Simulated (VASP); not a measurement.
# SiO2 under changes of volume

One of the cells (12.634 Å³/atom); the others are scaled copies at fixed shape and fractional positions:

```
CELL_PARAMETERS angstrom
4.91656 0.00000 0.00000
-2.45828 4.25786 0.00000
0.00000 0.00000 5.43163
ATOMIC_POSITIONS crystal
Si 0.46880 0.00000 0.66667
Si 0.53120 0.53120 0.00000
Si 0.00000 0.46880 0.33333
O 0.73144 0.14454 0.45218
O 0.85546 0.58690 0.11885
O 0.41310 0.26856 0.78551
O 0.26856 0.41310 0.21449
O 0.58690 0.85546 0.88115
O 0.14454 0.73144 0.54782
```

The cell comes from a database or a generator and needn't be the stable form of this composition.

| Quantity | Value |
| --- | --- |
| Program | VASP 6.6.1 |
| Functional | r2SCAN |
| Potentials or basis | VASP PAW PBE potentials, release 64 (Si, O) |
| Cutoff | 520 eV |
| k mesh | 6 × 6 × 4 |
| Occupations | gaussian, width 0.02 eV |
| Spin | no spin polarisation |

```tsv
volume (Å³/atom)	energy over the lowest point (meV/atom)	pressure (GPa)	gap on the mesh (eV)	largest force (eV/Å)
12.129	?	?	?	?
12.381	4.18	4.5	6.74	0.252
12.634	0.00	0.3	6.60	0.020
12.887	2.19	-3.6	6.46	0.208
13.139	10.18	-7.0	6.31	0.412
```

Question: What does the run at 12.129 Å³/atom give?

Answer: Energy over the lowest point 15.41 meV/atom; pressure 9.2 GPa; gap on the mesh 6.88 eV; largest force 0.510 eV/Å.

Worked out: A Birch-Murnaghan fit of order 2 (a polynomial in V^(-2/3)) to the other rows has its minimum at 12.67 Å³/atom with B0 = V·E''(V) = 200 GPa at fixed shape and positions, which overstates the stiffness. It gives 15.41 meV/atom at 12.129 Å³/atom, against the run's 15.41, and -dE/dV = 9.5 GPa, against 9.2. A straight line through the other rows of the gap, of slope -7.22 eV per unit of ln V, extrapolates to 6.89 eV, against the run's 6.88.

Energies are extrapolated to zero smearing.

Caveats: the PAW data sets were made with another functional, which shifts forces and pressure a little.

A mesh can miss the band edges.

Cost: 5 timed runs behind this (r2SCAN equation of state; inputs of 9 atoms) took 43 to 67 s of wall time each (median 55 s), on 4 MPI ranks of Intel Xeon 6975P-C (Granite Rapids). Launch command: `mpirun -np 4 vasp_std > vasp.out`. The hosts were shared with other jobs, which can slow a run.
